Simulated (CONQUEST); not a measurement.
CaF2 (Fluorite) under changes of volume

One of the cells (13.579 Å³/atom); the others are scaled copies at fixed shape and fractional positions:

```
Ca F
1.0
     3.86222    0.00000    0.00000
     0.00000    3.86222    0.00000
     0.00000    0.00000    5.46200
Ca F
2 4
Direct
  0.00000 0.00000 0.00000
  0.50000 0.50000 0.50000
  0.00000 0.50000 0.25000
  0.50000 0.00000 0.75000
  0.00000 0.50000 0.75000
  0.50000 0.00000 0.25000
```

```yaml
Program: CONQUEST 1.3
Functional: PBEsol
Potentials_or_basis: PseudoDojo NC PBEsol, DZP, grid of 48 × 48 × 60 points
k_mesh: 7 × 7 × 5
Occupations: fermi-dirac, width 0.05 eV
Spin: no spin polarisation
```

```csv
volume (Å³/atom),energy over the lowest point (meV/atom),pressure (GPa),gap on the mesh (eV)
12.764,6.18,3.9,7.60
13.036,?,?,?
13.308,0.00,-0.6,7.32
13.579,2.31,-2.2,7.19
13.851,7.15,-3.5,7.07
14.122,14.09,-4.7,6.95
14.394,23.21,-6.1,6.84
```

**Question.** What does the run at 13.036 Å³/atom give?

**Answer.** Energy over the lowest point 1.24 meV/atom; pressure 1.9 GPa; gap on the mesh 7.46 eV.

Worked out: A Birch-Murnaghan fit of order 3 (a polynomial in V^(-2/3)) to the other rows has its minimum at 13.26 Å³/atom with B0 = V·E''(V) = 97 GPa (rough, since the energies scatter). It gives 1.17 meV/atom at 13.036 Å³/atom, against the run's 1.24, and -dE/dV = 1.7 GPa, against 1.9. A straight line through the other rows of the gap, of slope -6.32 eV per unit of ln V, gives 7.46 eV, against the run's 7.46.

Energies are extrapolated to zero smearing.

Caveats: an odd mesh through Γ misses points on the zone boundary, where band edges often lie; the basis of atomic orbitals isn't converged, which shifts pressures, moduli and gaps; the run breaks the cell's symmetry a little (some runs).

Timing: 7 timed runs behind this (PBEsol equation of state) took 73 to 93 s of wall time each (median 90 s), on one thread of AMD EPYC 9R45 (Zen 5). Launch command: `OMP_NUM_THREADS=1 Conquest`. The hosts were shared, so the times are rough.
